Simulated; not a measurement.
## Property card for In2SbAs

These are results of DFT r2SCAN, scalar-relativistic, plane waves, PAW, not measurements.

Cutoff 500 eV; k points 12×12×12 on the computed 4-atom cell (Γ-centred); Gaussian smearing, width 0.10 eV; no spin polarisation.

The structure is relaxed at this level of theory with its symmetry kept. Whether it is the stable form of this composition wasn't checked.

```xyz
4
Lattice="2.2399 1.2932 7.3251 -2.2399 1.2932 7.3251 0.0000 -2.5864 7.3251" Properties=species:S:1:pos:R:3 pbc="T T T"
In    0.0000    0.0000   21.8678
In    0.0000    0.0000   11.0894
Sb    0.0000    0.0000    8.2534
As    0.0000    0.0000   19.2216
```

```json
{
  "Space group": "R3m (No. 160)",
  "Volume per atom": "31.83 Å³",
  "Formation energy from the elements' standard states (uncorrected)": "-0.290 eV/atom",
  "Generalised Kohn–Sham band gap": "zero, with almost no states at the Fermi level",
  "Density of states at the Fermi level": "0.01 states/eV per cell (so small that it hangs on the mesh: a semimetal, or crossings between mesh points)",
  "Löwdin character within 0.5 eV of the Fermi level": "Sb 5p 56 %, As 4p 18 %, In 5p 17 %",
  "Bader charges (e)": "In (1 in the cell) 0.59, In (1 in the cell) 0.77, Sb (1 in the cell) -0.55, As (1 in the cell) -0.81"
}
```

Spin-orbit coupling is left out, which matters for the bands of heavy elements.

Cost: 3 of the runs behind this took 40 to 77 s of wall time each, on one thread (processor not recorded). The program was a development build.
